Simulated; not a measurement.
## How much do the gradients of Na₂AlSi₃HO₉ depend on the method?

Cell: an entry of the Crystallography Open Database (COD) whose atoms were relaxed with PBE, the cell held.

Space group P-1 (No. 2); a = 7.1814, b = 7.2474, c = 8.6432 Å, α = 80.23°, β = 79.23°, γ = 64.33°.

| site | Wyckoff | site symmetry | x | y | z |
| --- | --- | --- | --- | --- | --- |
| Na1 | 2i | 1 | 0.3901 | 0.7851 | 0.9459 |
| Na3 | 2i | 1 | 0.2359 | 0.5835 | 0.5579 |
| Al | 2i | 1 | 0.0447 | 0.1952 | 0.1455 |
| Si7 | 2i | 1 | 0.1911 | 0.0573 | 0.6348 |
| Si9 | 2i | 1 | 0.4190 | 0.9063 | 0.3045 |
| Si11 | 2i | 1 | 0.1102 | 0.5966 | 0.1867 |
| H | 2i | 1 | 0.4167 | 0.5659 | 0.2531 |
| O15 | 2i | 1 | 0.1330 | 0.8667 | 0.7089 |
| O17 | 2i | 1 | 0.4727 | 0.6678 | 0.3527 |
| O19 | 2i | 1 | 0.9909 | 0.2829 | 0.6488 |
| O21 | 2i | 1 | 0.3012 | 0.0035 | 0.1459 |
| O23 | 2i | 1 | 0.0194 | 0.4264 | 0.2003 |
| O25 | 2i | 1 | 0.3694 | 0.0471 | 0.7342 |
| O27 | 2i | 1 | 0.0487 | 0.7674 | 0.0353 |
| O29 | 2i | 1 | 0.3649 | 0.4949 | 0.1824 |
| O31 | 2i | 1 | 0.2709 | 0.0512 | 0.4470 |

One atom of each set is listed.

First run. Level of theory: DFT, PBE, plane waves and PAW, scalar-relativistic, 420 eV cutoff, Γ-centred 3×3×3 k-points, Fermi–Dirac smearing 0.02 eV.

```
site  V_zz (10²¹ V/m²)     η
 Na1             -1.25  0.97
 Na3              1.15  0.64
  Al             -0.83  0.76
 Si9             -3.42  0.61
Si11              2.41  0.43
   H              1.37  0.10
 O15              6.50  0.32
 O17              4.96  0.49
 O19              7.64  0.58
 O21              6.05  0.43
 O23              6.74  0.38
 O27              6.48  0.17
 O29              8.12  0.79
 O31              9.02  0.15
```

Second run. The same atoms and settings, except that the functional is r2SCAN and the cutoff is 500 eV.

Q: Given the first result, estimate the second.

A: 

```csv
site,V_zz,η,change of V_zz
Na1,-1.33,0.93,-0.08
Na3,1.18,0.67,+0.03
Al,-0.79,0.83,+0.04
Si9,-3.46,0.61,-0.04
Si11,2.42,0.45,+0.01
H,1.26,0.10,-0.11
O15,6.30,0.32,-0.20
O17,4.85,0.50,-0.11
O19,7.53,0.57,-0.11
O21,5.91,0.40,-0.14
O23,6.52,0.38,-0.22
O27,6.32,0.16,-0.16
O29,8.23,0.76,+0.11
O31,8.88,0.14,-0.14
```

The largest change of V_zz is on O23, from 6.74 to 6.52. In per cent, |V_zz| changes by +3 to +6 on Na, -4 on Al, +1 on Si, -9 on H, -3 to +1 on O (all sites that start above 0.5). The table leaves out 2 of the 16 sites, with |V_zz| up to 8.43; their tensors move by 0.09 at most along any direction. The statements above cover all sites.

For the second run: The largest force is 0.5 eV/Å, so the atoms aren't at the calculated equilibrium and relaxing them would move these values. With these PAW files V_zz is typically within 2 to 3 % of all-electron values, but misses above 10 % occur on Al.

Time and hardware: of two timed runs behind this (inputs of 32 atoms), the shorter needed 2.5 min of wall time and the longer 5.3 min, on one thread of Arm Neoverse V1. Launch command: `dft run input.yaml --threads 1 --pin off --max-ram 3072MiB --backend cpu --events-out ev --progress --plain --runs-dir out`. The hosts were shared, and the program was a development build.
